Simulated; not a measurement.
## Phonon-limited resistivity of Hf2Cu — the program, plane waves and PAW

Space group I4/mmm (No. 139), 3 atoms in the cell of the first input below: a = 6.027 Å, b = 6.027 Å, c = 6.027 Å, α = 149.39°, β = 149.39°, γ = 43.84°.

The structure is a measured one, not always of the ambient phase, relaxed without spin–orbit coupling to zero pressure (pressure 0.0 GPa with this functional, without spin–orbit coupling). Functional: PBE.

Input:

```yaml
crystal:
  lattice:
    - [-1.5908895872, 1.5908895872, 5.5912342316]
    - [1.5908895872, -1.5908895872, 5.5912342316]
    - [1.5908895872, 1.5908895872, -5.5912342316]
  atoms:
    - { symbol: Hf, position: [0.3435543324, 0.3435543324, 0.0] }
    - { symbol: Hf, position: [0.6564456676, 0.6564456676, 0.0] }
    - { symbol: Cu, position: [0.0, 0.0, 0.0] }
basis:
  ecutwfc: 420
  ecutrho_ratio: 4
kpoints:
  mp_grid: { grid: [14, 14, 14] }
hamiltonian:
  xc: pbe
scf:
  occupations: { method: methfessel_paxton, width: 0.2 }
output: {}
phonons:
  supercell: [2, 2, 2]
  qpath:
    path:
      - [[0.0, 0.0, 0.0], [0.0, 0.0, 0.5], [0.25, 0.25, 0.25], [0.0, 0.5, 0.0], [0.0, 0.0, 0.0], [0.5, 0.5, -0.5], [0.27023973, 0.72976027, -0.27023973]]
      - [[-0.27023973, 0.27023973, 0.27023973], [0.0, 0.0, 0.0]]
      - [[0.0, 0.0, 0.5], [-0.04047946, 0.04047946, 0.5]]
      - [[0.5, 0.5, -0.04047946], [0.5, 0.5, -0.5]]
    npoints: 6
  electrical_resistivity: { mesh: [28, 28, 28], temperatures: [50, 100, 200, 300, 500] }
  superconductivity: { mesh: [28, 28, 28], eliashberg_equations: false }
```

```bash
dft run input.yaml --threads 8 --pin off --max-ram 15360MiB --backend cpu --events-out ev --progress --plain --runs-dir out
```

Time: 26 min on 8 threads of Intel(R) Xeon(R) Platinum 8259CL CPU @ 2.50GHz (Skylake/Cascade Lake), on a shared host, peak memory 13 GiB.

λ_tr,xx from the finest mesh down: 0.297, 0.304, 0.330. The next coarser mesh moves the resistivity at 300 K by 9 % along the axis that moves most.

The run gives λ_tr,xx = 0.297 and a Drude plasma energy ħω_p,xx = 3.69 eV.

**Question.** Estimate the resistivity along x at 300 K from the high-temperature formula.

**Answer.** ħ/τ = 2π λ_tr k_B T = 0.0482 eV and ρ = 1/(ε0 ω_p² τ) = 26.32 μΩ cm. The Boltzmann solution gives 24.24 μΩ cm, so the estimate is 9 % high.

| T (K) | ρ_xx (μΩ cm) | ρ_zz (μΩ cm) | formula, xx | R_H, field along x (10⁻¹¹ m³/C) | R_H, field along z (10⁻¹¹ m³/C) |
| --- | --- | --- | --- | --- | --- |
| 50 | 1.86 | 2.58 | 4.39 | 5.46* | 4.71* |
| 100 | 6.77 | 9.09 | 8.77 | 15.1 | 9.26* |
| 200 | 15.87 | 21.08 | 17.55 | 26.7 | 10.4* |
| 300 | 24.24 | 32.12 | 26.32 | 39.8 | 9.98* |
| 500 | 39.69 | 52.71 | 43.87 | 60.9 | 6.73* |

A star marks Hall coefficients that aren't converged: the next coarser mesh moves them by over a fifth (field along z at 300 K: 9.98 against 6.09). R_H depends on the direction of the field. At 300 K the next coarser mesh moves R_H by up to 39 %.

At 50 K the solution is 0.42 times the linear formula, and at 500 K 0.90 times. The formula is meant for temperatures above the phonon energies and for bands that vary little within k_B T.

Caveats: no spin-orbit coupling, which matters for these elements; not converged in the fine mesh; small supercell, couplings not converged in it.

Resistivity is higher along z than along x at every temperature, and the ratio between them changes little above 100 K. This suggests that the anisotropy comes mainly from the Fermi velocities, though direction-dependent scattering could contribute. The steep fall below the linear formula at 50 K is Bloch–Grüneisen behaviour: the phonons that scatter through large angles freeze out, and those that remain relax the current poorly.

At high temperature the formula doesn't converge on the full solution: the gap is slightly wider at 500 K than at 300 K. A single relaxation time for all carriers is a variational estimate that tends to overstate the resistivity, and band variation within the thermal window probably adds to the difference.

With the field along x, the Hall coefficient is positive and rises steadily with temperature. That points to hole-like curvature outweighing electron-like parts of the Fermi surface, with weights that shift as scattering changes, so it can't be read as a carrier density. A measured sample would also show residual resistivity from defects, most visibly at 50 K.
